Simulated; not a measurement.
Two states of GdZn

```
Gd Zn
1.0
     3.58403    0.00000    0.00000
     0.00000    3.58403    0.00000
     0.00000    0.00000    7.16806
Gd Zn
2 2
Direct
  0.00000 0.00000 0.00000
  0.00000 0.00000 0.50000
  0.50000 0.50000 0.25000
  0.50000 0.50000 0.75000
```

Method: PBE; PAW, plane waves to 420 eV, 7×7×4 Γ-centred mesh, fermi-dirac occupations (width 0.0655 eV), atoms fixed.

State A: Gd1 up, Gd2 up (collinear spin). State B: Gd1 up, Gd2 down (collinear spin).

Problem. Which state is lower, and how do they differ?

Solution. State A is lower by 13.1 meV an atom at zero smearing; in free energy at this smearing B lies +11.7 meV an atom from A.

| state | free energy (meV/atom) | largest moment in a small sphere (μB) | net moment (μB/cell) | gap on mesh (eV) | pressure (GPa) | largest force (eV/Å) |
| --- | --- | --- | --- | --- | --- | --- |
| A | 0.0 | 7.12 | 14.87 | metal | 1.1 | 0.00 |
| B | 11.7 | 7.07 | 0.00 | metal | 1.3 | 0.00 |

Origin: a database entry at a rescaled volume. Caveats: f shells without a U or exact exchange are poorly placed.

Time and hardware: of two timed runs behind this (inputs of 4 atoms), the shorter needed 25 s of wall time and the longer 28 s, on one thread (processor not recorded). The program was a development build.
